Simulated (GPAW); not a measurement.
Runs of GPAW 26.7.0 on NaCl. It takes space group Fm-3m (No. 225, cubic). Conventional cell: a = 5.588 Å, b = 5.588 Å, c = 5.588 Å, α = 90.00°, β = 90.00°, γ = 90.00°. Around Cl (site symmetry m-3m) lie 6 Na at 2.79 Å. Around Na (site symmetry m-3m) lie 6 Cl at 2.79 Å. The cell is a database's computed one.

```csv
task,level,potentials or basis,cell,k mesh,band path,band points,optimizer,fmax,max steps,gap on the mesh (eV),pressure (GPa)
band structure,PBEsol,"PAW data sets generated in the run's folder for this functional, pw",as given,7 × 7 × 7,"GXWKGLUWLK,UX",60,-,-,-,5.04,(b)
relaxation of cell and atoms,PBEsol+D3(BJ)+ATM,"PAW data sets generated in the run's folder for this functional, pw",relaxed,8 × 8 × 8,-,-,BFGS,0.02 eV/Å,60,5.20,0.1
band structure,PBEint,"PAW data sets generated in the run's folder for this functional, pw",as given,7 × 7 × 7,"GXWKGLUWLK,UX",80,-,-,-,5.20,1.2
band structure,RPBE,"the program's PAW data sets (release 1.2.1) made for this functional, pw",as given,7 × 7 × 7,"GXWKGLUWLK,UX",100,-,-,-,(a),3.4
```

Alike in all rows: no spin polarisation; cutoff (eV) 800; smearing fermi-dirac 0.05 eV.

Question: Estimate the missing entries.

Answer: (a) 5.55; (b) 0.2.

Caveats: the real-space grid changes only in steps as the cell moves (some runs).

A k mesh can miss the band edges.

Not every run made on this cell is shown here.

Cost: 4 timed runs behind this (inputs of 2 atoms) needed 38 to 69 s of wall time each, on one thread of Arm Neoverse V1 or Arm Neoverse V2. Of these: PBEsol band structure, 38 s; PBEint band structure, 45 s; RPBE band structure, 69 s. Each time covers all that its run computed. The hosts were shared with other jobs.
